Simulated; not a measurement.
Runs of the program on Ac. Symmetry: Fm-3m, No. 225, cubic system. Conventional cell: a = 5.311 Å, b = 5.311 Å, c = 5.311 Å, α = 90.00°, β = 90.00°, γ = 90.00°. Around Ac (site symmetry m-3m) lie 12 Ac at 3.76 Å.

| task | level | potentials or basis | cell | gap on the mesh (eV) | pressure (GPa) | relaxed volume (Å³/atom) |
| --- | --- | --- | --- | --- | --- | --- |
| relaxation of cell and atoms | PBEsol | built-in PAW earlier set | relaxed | none | 0.0 | 42.44 |
| relaxation of cell and atoms | LDA | built-in PAW earlier set | relaxed | none | 0.0 | 40.88 |
| single point | PBEsol | built-in PAW earlier set | cell strained at random at fixed volume | none | 3.9 | - |
| relaxation of cell and atoms | r2SCAN | built-in PAW earlier set | relaxed | none | 0.0 | 46.17 |
| relaxation of cell and atoms | RPBE | built-in PAW earlier set | relaxed | none | 0.0 | (b) |
| single point | PBEsol | built-in PAW earlier set | as given | none | 3.8 | - |
| relaxation of cell and atoms | BLYP | built-in PAW earlier set | relaxed | none | 0.0 | (a) |
| relaxation of cell and atoms | revPBE | built-in PAW earlier set | relaxed | none | 0.0 | 46.91 |

Alike in all rows: no spin polarisation; k mesh 9 × 9 × 9; cutoff (eV) 590; smearing fermi-dirac 0.05 eV.

Task: Fill in the values left out.

Result: (a) 49.10; (b) 47.46.

Caveats: spin-orbit coupling is left out, which moves the levels of the heavy elements; the PAW data sets come from PBE, with cores solved anew for the run's functional, which leaves a small shift of forces and pressure; the plane-wave basis is chosen anew once the cell has moved, so the energies of steps on either side of that aren't comparable (some runs); the volume moved by over 15 % (some runs); the magnetic or orbital state may not be the lowest (some runs).

A k mesh can miss the band edges, and the runs leave out spin-orbit coupling on Ac.

A gap of «none» marks a metal or a gap under the smearing width.

Runs at the PBE level aren't shown here.

Wall times: PBEsol single point (2 runs), 1.5 to 8.1 s each; PBEsol cell relaxation, 9.2 s; RPBE cell relaxation, 9.4 s; LDA cell relaxation, 10 s; revPBE cell relaxation, 10 s; BLYP cell relaxation, 11 s; r2SCAN cell relaxation, 19 s. They ran on 2 threads of Arm Neoverse V1 or Arm Neoverse V2. Launch command: `dft run input.yaml --threads 2 --pin off --max-ram 5632MiB --backend cpu --events-out ev --progress --plain --runs-dir out`. The times give a sense of scale, and aren't a controlled comparison. The hosts were shared, so the times are rough. The program was a development build.
